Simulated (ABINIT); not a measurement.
# B2W (P6/mmm) in ABINIT: single point with LDA

Aim: the single point of B2W with LDA.

All numbers are computed with ABINIT 10.8.3 (patched build); they aren't measurements. Logs are shortened: lines on timing, memory, paths and dates and some standing lists are left out, and cuts for length are marked. The log counts tension as positive stress, the text compression.

## 1. The cell of the first run

The structure is hexagonal, space group P6/mmm (No. 191). The conventional cell has a = 3.060 Å, b = 3.060 Å, c = 3.090 Å, α = 90.00°, β = 90.00°, γ = 120.00°. Around W (site symmetry 6/mmm) lie 12 B at 2.35 Å. B (site symmetry -6m2) has 3 B at 1.77 Å as nearest neighbours.

## 2. Single point, LDA (cell stretched)

Input file run.abi:

```
pp_dirpath "./"
pseudos "W.upf, B.upf"

acell 5.7820732572 5.7820732573 5.8395110712
rprim
     1.0000000000     0.0000000000     0.0000000000
    -0.5000000000     0.8660254038     0.0000000000
     0.0000000000     0.0000000000     1.0000000000
ntypat 2
znucl 74 5
natom 3
typat 1 2 2
xred
     0.0000000000     0.0000000000     0.0000000000
     0.6666666667     0.3333333333     0.5000000000
     0.3333333333     0.6666666667     0.5000000000
chkprim 0
chksymtnons 0
tolsym 1.0e-6

ecut 34.0

kptopt 1
ngkpt 8 8 7
nshiftk 1
shiftk 0.0 0.0 0.0

ixc 7

nband 14
occopt 3
tsmear 0.05 eV

nstep 100
tolvrs 1.0e-10

iomode 3
prtwf 0
prtden 0
prteig 0
prtebands 0
enunit 2
```

Potentials or basis: PseudoDojo NC SR LDA v0.4.1 standard.

The run is started by

```console
$ abinit run.abi > log 2>&1
```

run.abo:

```text
.Version 10.8.3 of ABINIT
 Symmetries : space group P6/m m m (#191); Bravais hP (primitive hexag.)
================================================================================
 Values of the parameters that define the memory need of the present run
     intxc =       0    ionmov =       0      iscf =       7    lmnmax =       8
     lnmax =       8     mgfft =      32  mpssoang =       4    mqgrid =    3001
     natom =       3  nloc_mem =       1    nspden =       1   nspinor =       1
    nsppol =       1      nsym =      24    n1xccc =    2501    ntypat =       2
    occopt =       3   xclevel =       1
       mpw =        1617          nfft =       32768          nkpt =          40
================================================================================
================================================================================

--------------------------------------------------------------------------------
------------- Echo of variables that govern the present computation ------------
--------------------------------------------------------------------------------
 -outvars: echo values of preprocessed input variables --------
            acell      5.7820732572E+00  5.7820732573E+00  5.8395110712E+00 Bohr
              amu      1.83850000E+02  1.08110000E+01
          chkprim           0
      chksymtnons           0
             ecut      3.40000000E+01 Hartree
           enunit           2
              ixc           7
         kptrlatt        8    0    0      0    8    0      0    0    7
          kptrlen      4.08765775E+01
            natom           3
            nband          14
            ngfft          32      32      32
             nkpt          40
            nstep         100
             nsym          24
           ntypat           2
           occopt           3
           prtden           0
        prtebands           0
           prteig           0
            prtwf           0
            rprim      1.0000000000E+00  0.0000000000E+00  0.0000000000E+00
                      -5.0000000000E-01  8.6602540380E-01  0.0000000000E+00
                       0.0000000000E+00  0.0000000000E+00  1.0000000000E+00
          spgroup         191
           tolsym      1.00000000E-06
           tolvrs      1.00000000E-10
           tsmear      1.83746611E-03 Hartree
            typat      1  2  2
           xangst      0.0000000000E+00  0.0000000000E+00  0.0000000000E+00
                       1.5298706987E+00  8.8327125975E-01  1.5450680898E+00
                      -1.7639076607E-11  1.7665425195E+00  1.5450680898E+00
            xcart      0.0000000000E+00  0.0000000000E+00  0.0000000000E+00
                       2.8910366286E+00  1.6691407758E+00  2.9197555356E+00
                      -3.3333023902E-11  3.3382815516E+00  2.9197555356E+00
             xred      0.0000000000E+00  0.0000000000E+00  0.0000000000E+00
[... 118 lines left out ...]
    2      -0.000000000000      0.000000000000      0.000000000000
    3       0.000000000000     -0.000000000000      0.000000000000

 cartesian coordinates (angstrom) at end:
    1      0.00000000000000     0.00000000000000     0.00000000000000
    2      1.52987069869426     0.88327125975269     1.54506808979921
    3     -0.00000000001764     1.76654251950538     1.54506808979921

 cartesian forces (hartree/bohr) at end:
    1      0.00000000000000    -0.00000000000000    -0.00000000000000
    2      0.00000000000000     0.00000000000000    -0.00000000000000
    3     -0.00000000000000    -0.00000000000000    -0.00000000000000
 frms,max,avg= 4.0742613E-29 9.3137707E-29   0.000E+00  0.000E+00  0.000E+00 h/b

 cartesian forces (eV/Angstrom) at end:
    1      0.00000000000000    -0.00000000000000    -0.00000000000000
    2      0.00000000000000     0.00000000000000    -0.00000000000000
    3     -0.00000000000000    -0.00000000000000    -0.00000000000000
 frms,max,avg= 2.0950694E-27 4.7893335E-27   0.000E+00  0.000E+00  0.000E+00 e/A
 length scales=  5.782073257200  5.782073257300  5.839511071200 bohr
              =  3.059741397406  3.059741397459  3.090136179598 angstroms
 Fermi (or HOMO) energy (hartree) =   0.69262   Average Vxc (hartree)=  -0.52589
 Eigenvalues (hartree) for nkpt=  40  k points:
 kpt#   1, nband= 14, wtk=  0.00223, kpt=  0.0000  0.0000  0.0000 (reduced coord)
  -2.07387   -0.76161   -0.75330   -0.75330    0.09025    0.46684    0.46684    0.47214
   0.55568    0.70024    0.70024    0.80489    0.80513    0.81607
      occupation numbers for kpt#   1
   2.00000    2.00000    2.00000    2.00000    2.00000    2.00000    2.00000    2.00000
   2.00000    0.03110    0.03110    0.00000    0.00000    0.00000
 prteigrs : prtvol=0 or 1, do not print more k-points.

 Fermi (or HOMO) energy (eV) =  18.84708   Average Vxc (eV)= -14.31017
 Eigenvalues (   eV  ) for nkpt=  40  k points:
 kpt#   1, nband= 14, wtk=  0.00223, kpt=  0.0000  0.0000  0.0000 (reduced coord)
 -56.43285  -20.72434  -20.49830  -20.49830    2.45584   12.70332   12.70332   12.84756
  15.12083   19.05448   19.05448   21.90226   21.90863   22.20641
 prteigrs : prtvol=0 or 1, do not print more k-points.

--- !EnergyTerms
iteration_state     : {dtset: 1, }
comment             : Components of total free energy in Hartree
kinetic             :  2.49594782917820E+01
hartree             :  9.19056190673398E+00
xc                  : -1.91112313631049E+01
Ewald energy        : -6.66936365653573E+01
psp_core            :  2.08944726468780E+00
local_psp           : -4.49908364121128E+01
non_local_psp       :  1.27047495698145E+01
internal            : -8.18514673075567E+01
'-kT*entropy'       : -4.63681346077694E-04
total_energy        : -8.18519309889028E+01
total_energy_eV     : -2.22730450911842E+03
band_energy         : -3.52824716855702E+00
...

 Cartesian components of stress tensor (hartree/bohr^3)
  sigma(1 1)= -3.55793317E-06  sigma(3 2)=  0.00000000E+00
  sigma(2 2)= -3.55793404E-06  sigma(3 1)=  0.00000000E+00
  sigma(3 3)= -5.43143546E-04  sigma(2 1)=  1.23362961E-13

-Cartesian components of stress tensor (GPa)         [Pressure=  5.3964E+00 GPa]
- sigma(1 1)= -1.04678008E-01  sigma(3 2)=  0.00000000E+00
- sigma(2 2)= -1.04678033E-01  sigma(3 1)=  0.00000000E+00
- sigma(3 3)= -1.59798348E+01  sigma(2 1)=  3.62946363E-09

== END DATASET(S) ==============================================================
================================================================================

 -outvars: echo values of variables after computation  --------
            acell      5.7820732572E+00  5.7820732573E+00  5.8395110712E+00 Bohr
           etotal     -8.1851930989E+01
            fcart      2.3284426739E-29 -4.4810900149E-30 -0.0000000000E+00
                       6.9853280217E-29  2.2405450076E-29 -0.0000000000E+00
                      -9.3137706957E-29 -1.7924360061E-29 -0.0000000000E+00
            rprim      1.0000000000E+00  0.0000000000E+00  0.0000000000E+00
                      -5.0000000000E-01  8.6602540380E-01  0.0000000000E+00
                       0.0000000000E+00  0.0000000000E+00  1.0000000000E+00
           strten     -3.5579331676E-06 -3.5579340389E-06 -5.4314354570E-04
                       0.0000000000E+00  0.0000000000E+00  1.2336296146E-13
           xangst      0.0000000000E+00  0.0000000000E+00  0.0000000000E+00
                       1.5298706987E+00  8.8327125975E-01  1.5450680898E+00
                      -1.7639076607E-11  1.7665425195E+00  1.5450680898E+00
             xred      0.0000000000E+00  0.0000000000E+00  0.0000000000E+00
                       6.6666666667E-01  3.3333333333E-01  5.0000000000E-01
                       3.3333333333E-01  6.6666666667E-01  5.0000000000E-01
 Calculation completed.
```

It took 27 s on 1 thread of Arm Neoverse V1, shared host; peak memory 0.07 GiB.

Results:

```yaml
Free_energy: -2227.3045 eV
Pressure: 5.4 GPa
Band_gap_on_the_k_mesh: none (metal or under the smearing width)
Valence_electrons_inside_the_program's_atomic_spheres: W 10.32; B 2.95
```

Spin-orbit coupling is left out, which matters for the levels of W.
